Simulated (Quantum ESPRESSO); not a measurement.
Input of a Quantum ESPRESSO 7.5 run:

File pw.in:

```
&CONTROL
  calculation = 'scf'
  prefix = 'pwscf'
  outdir = './tmp'
  pseudo_dir = './pseudo'
  tprnfor = .true.
  tstress = .true.
  disk_io = 'low'
/
&SYSTEM
  ibrav = 0
  celldm(1) = 8
  nat = 4
  ntyp = 3
  ecutwfc = 45
  ecutrho = 360
  nbnd = 26
  occupations = 'smearing'
  smearing = 'fd'
  degauss = 0.00367493
/
&ELECTRONS
  conv_thr = 8d-10
  electron_maxstep = 120
  mixing_beta = 0.5
/
ATOMIC_SPECIES
Cd   112.4140 cd_pbesol_v1.uspp.F.UPF
Se    78.9710 se_pbesol_v1.uspp.F.UPF
S     32.0600 s_pbesol_v1.4.uspp.F.UPF
CELL_PARAMETERS alat
  1.0151732536267   0.0000000000000   0.0000000000000
 -0.5075866268252   0.8791658268997   0.0000000000000
  0.0000000000000   0.0000000000000   1.6553700857936
ATOMIC_POSITIONS crystal
Cd     0.3333333333    0.6666666667    0.0096440000
Cd     0.0000000000    0.0000000000    0.4902270000
Se     0.3333333333    0.6666666667    0.6257460000
S      0.0000000000    0.0000000000    0.1223820000
K_POINTS automatic
7 7 4 0 0 0
```

File bands.in:

```
&CONTROL
  calculation = 'bands'
  prefix = 'pwscf'
  outdir = './tmp'
  pseudo_dir = './pseudo'
  disk_io = 'low'
  verbosity = 'high'
/
&SYSTEM
  ibrav = 0
  celldm(1) = 8
  nat = 4
  ntyp = 3
  ecutwfc = 45
  ecutrho = 360
  nbnd = 26
  occupations = 'smearing'
  smearing = 'fd'
  degauss = 0.00367493
/
&ELECTRONS
  conv_thr = 1d-08
  electron_maxstep = 120
  mixing_beta = 0.5
  diago_full_acc = .true.
  startingwfc = 'random'
/
ATOMIC_SPECIES
Cd   112.4140 cd_pbesol_v1.uspp.F.UPF
Se    78.9710 se_pbesol_v1.uspp.F.UPF
S     32.0600 s_pbesol_v1.4.uspp.F.UPF
CELL_PARAMETERS alat
  1.0151732536267   0.0000000000000   0.0000000000000
 -0.5075866268252   0.8791658268997   0.0000000000000
  0.0000000000000   0.0000000000000   1.6553700857936
ATOMIC_POSITIONS crystal
Cd     0.3333333333    0.6666666667    0.0096440000
Cd     0.0000000000    0.0000000000    0.4902270000
Se     0.3333333333    0.6666666667    0.6257460000
S      0.0000000000    0.0000000000    0.1223820000
K_POINTS crystal
60
 0.0000000000  0.0000000000  0.0000000000 1
 0.0625000000  0.0000000000  0.0000000000 1
 0.1250000000  0.0000000000  0.0000000000 1
 0.1875000000  0.0000000000  0.0000000000 1
 0.2500000000  0.0000000000  0.0000000000 1
 0.3125000000  0.0000000000  0.0000000000 1
 0.3750000000  0.0000000000  0.0000000000 1
 0.4375000000  0.0000000000  0.0000000000 1
 0.5000000000  0.0000000000  0.0000000000 1
 0.4583333333  0.0833333333  0.0000000000 1
 0.4166666667  0.1666666667  0.0000000000 1
 0.3750000000  0.2500000000  0.0000000000 1
 0.3333333333  0.3333333333  0.0000000000 1
 0.2962962963  0.2962962963  0.0000000000 1
 0.2592592593  0.2592592593  0.0000000000 1
 0.2222222222  0.2222222222  0.0000000000 1
 0.1851851852  0.1851851852  0.0000000000 1
 0.1481481481  0.1481481481  0.0000000000 1
 0.1111111111  0.1111111111  0.0000000000 1
 0.0740740741  0.0740740741  0.0000000000 1
 0.0370370370  0.0370370370  0.0000000000 1
 0.0000000000  0.0000000000  0.0000000000 1
 0.0000000000  0.0000000000  0.1250000000 1
 0.0000000000  0.0000000000  0.2500000000 1
 0.0000000000  0.0000000000  0.3750000000 1
 0.0000000000  0.0000000000  0.5000000000 1
 0.0625000000  0.0000000000  0.5000000000 1
 0.1250000000  0.0000000000  0.5000000000 1
 0.1875000000  0.0000000000  0.5000000000 1
 0.2500000000  0.0000000000  0.5000000000 1
 0.3125000000  0.0000000000  0.5000000000 1
 0.3750000000  0.0000000000  0.5000000000 1
 0.4375000000  0.0000000000  0.5000000000 1
 0.5000000000  0.0000000000  0.5000000000 1
 0.4666666667  0.0666666667  0.5000000000 1
 0.4333333333  0.1333333333  0.5000000000 1
 0.4000000000  0.2000000000  0.5000000000 1
 0.3666666667  0.2666666667  0.5000000000 1
 0.3333333333  0.3333333333  0.5000000000 1
 0.3000000000  0.3000000000  0.5000000000 1
 0.2666666667  0.2666666667  0.5000000000 1
 0.2333333333  0.2333333333  0.5000000000 1
 0.2000000000  0.2000000000  0.5000000000 1
 0.1666666667  0.1666666667  0.5000000000 1
 0.1333333333  0.1333333333  0.5000000000 1
 0.1000000000  0.1000000000  0.5000000000 1
 0.0666666667  0.0666666667  0.5000000000 1
 0.0333333333  0.0333333333  0.5000000000 1
 0.0000000000  0.0000000000  0.5000000000 1
 0.5000000000  0.0000000000  0.5000000000 1
 0.5000000000  0.0000000000  0.4000000000 1
 0.5000000000  0.0000000000  0.3000000000 1
 0.5000000000  0.0000000000  0.2000000000 1
 0.5000000000  0.0000000000  0.1000000000 1
 0.5000000000  0.0000000000  0.0000000000 1
 0.3333333333  0.3333333333  0.0000000000 1
 0.3333333333  0.3333333333  0.1250000000 1
 0.3333333333  0.3333333333  0.2500000000 1
 0.3333333333  0.3333333333  0.3750000000 1
 0.3333333333  0.3333333333  0.5000000000 1
```

Potentials or basis: GBRV 1.5 PBEsol.

Command:

```bash
$ OMP_NUM_THREADS=1 mpirun -n 2 pw.x -nk 2 -in pw.in > pw.out
$ OMP_NUM_THREADS=1 mpirun -n 2 pw.x -nk 2 -in bands.in > bands.out
```

Task: Predict the largest force.

Result: 0.029 eV/Å.

Task: What does it give for the pressure?

Result: -2.7 GPa.

Task: Predict the band gap on the k mesh.

Result: 0.54 eV, direct.

Task: Predict the band gap along the path.

Result: 0.54 eV, direct.

Forces in eV/Å, atoms in the order of the input:
```
Cd   0.000  0.000  0.025
Cd   0.000  0.000 -0.029
Se   0.000  0.000  0.001
S    0.000  0.000  0.003
```

Cost: the PBEsol band structure behind this (4 atoms in its input) took 2.8 min of wall time on 2 MPI ranks of Arm Neoverse V1. The host was shared, so the time is rough.
